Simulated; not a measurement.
Space group I4/mmm (No. 139). a = 4.127 Å, b = 4.127 Å, c = 9.638 Å, α = 90.00°, β = 90.00°, γ = 90.00°
```
atom site symmetry x y z
   Y    2a     4/mmm  0.0000  0.0000  0.0000
  Si    4e       4mm  0.0000  0.0000  0.3727
  Os    4d      -4m2  0.0000  0.5000  0.2500
```

Equation of state of this YSi2Os2 structure (not necessarily the ground state), with shape and atoms relaxed at each volume where symmetry leaves them free. It has no gap at any of these volumes. All numbers below come from DFT PBEsol, scalar-relativistic, plane waves, PAW.

Settings: cutoff 420 eV, Γ-centred mesh 12×12×12 on the computed 5-atom cell, Gaussian smearing of 0.10 eV; no spin polarisation.

| V (Å³/atom) | E − E(largest V) (meV/atom) | P (GPa) |
| --- | --- | --- |
| 15.430 | 7.78 | 12.87 |
| 15.922 | -20.69 | 5.88 |
| 16.415 | -29.58 | -0.01 |
| 16.907 | -21.79 | -4.98 |
| 17.400 | 0.00 | -9.08 |

Q: Fit a third-order Birch–Murnaghan equation to E(V).

A: V0 = 16.42 Å³/atom, B0 = 180 GPa, B0' = 4.6.

Spin-orbit coupling is left out, which matters for the bands of heavy elements.

Cost: 5 runs of about 7.3 core-minutes in all, on Arm Neoverse V2 (shared hosts).